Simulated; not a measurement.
# Convergence of GeSe₂ with the plane-wave cutoff

Method: DFT PBE, scalar-relativistic, plane waves, PAW.

```cif
data_structure
_symmetry_space_group_name_H-M 'P 1'
_symmetry_Int_Tables_number 1
_cell_length_a 6.3951
_cell_length_b 6.3830
_cell_length_c 6.4469
_cell_angle_alpha 123.880
_cell_angle_beta 125.545
_cell_angle_gamma 82.194
_cell_volume 170.72
loop_
_atom_site_label
_atom_site_type_symbol
_atom_site_fract_x
_atom_site_fract_y
_atom_site_fract_z
_atom_site_occupancy
Ge1 Ge 0.74658 0.24731 0.49337 1
Ge2 Ge 0.99660 0.99435 0.98865 1
Se1 Se 0.64491 0.62896 0.51159 1
Se2 Se 0.36693 0.89677 0.00472 1
Se3 Se 0.86838 0.35263 0.98152 1
Se4 Se 0.13642 0.12904 0.50624 1
```

The Γ-centred k-mesh is 6×6×6 and the occupation rule is Gaussian smearing, 0.02 eV. The spin treatment is unpolarised. The valence charge of the PAW sets is Ge 14, Se 16.

The atoms stay fixed while the plane-wave cutoff is varied. ΔE is the energy extrapolated to zero smearing, less that of the reference run (600 eV). The cell was strained and its atoms displaced at random, so that forces don't vanish. Pressure is positive in compression and holds a correction for the finite cutoff (Pulay stress).

Times are rough; the reference took 2.5 min on 1 thread of Intel(R) Xeon(R) Platinum 8259CL CPU @ 2.50GHz (Skylake/Cascade Lake), on a shared host, peak memory 1.4 GiB.

(1) Tried: 200, 250, 300, 350, 420, 600 eV. From which plane-wave cutoff on does the energy per atom stay within 100, 10 and 1 meV of the reference?

## Answers

(1) 300 for 100 meV, 350 for 10 meV, 420 for 1 meV. The reference itself isn't shown to be converged. At 350 eV, where the energy is within 10 meV, force components already agree to within 0.001 eV/Å, where the largest force is 1.387 eV/Å.

```csv
cutoff (eV),ΔE (meV/atom),P (GPa),largest change of a force component (eV/Å),gap on mesh (eV),plane waves at Γ,wall time (s)
200,4831,-0.17,0.203,1.310,1087,43
250,688,1.77,0.083,1.378,1545,53
300,62.4,1.46,0.011,1.385,1991,74
350,4.23,1.45,0.001,1.385,2531,78
420,0.77,1.45,0.000,1.385,3337,87
600,0.00,1.45,0.000,1.385,5685,150
```

This form isn't the usual stable structure of the compound.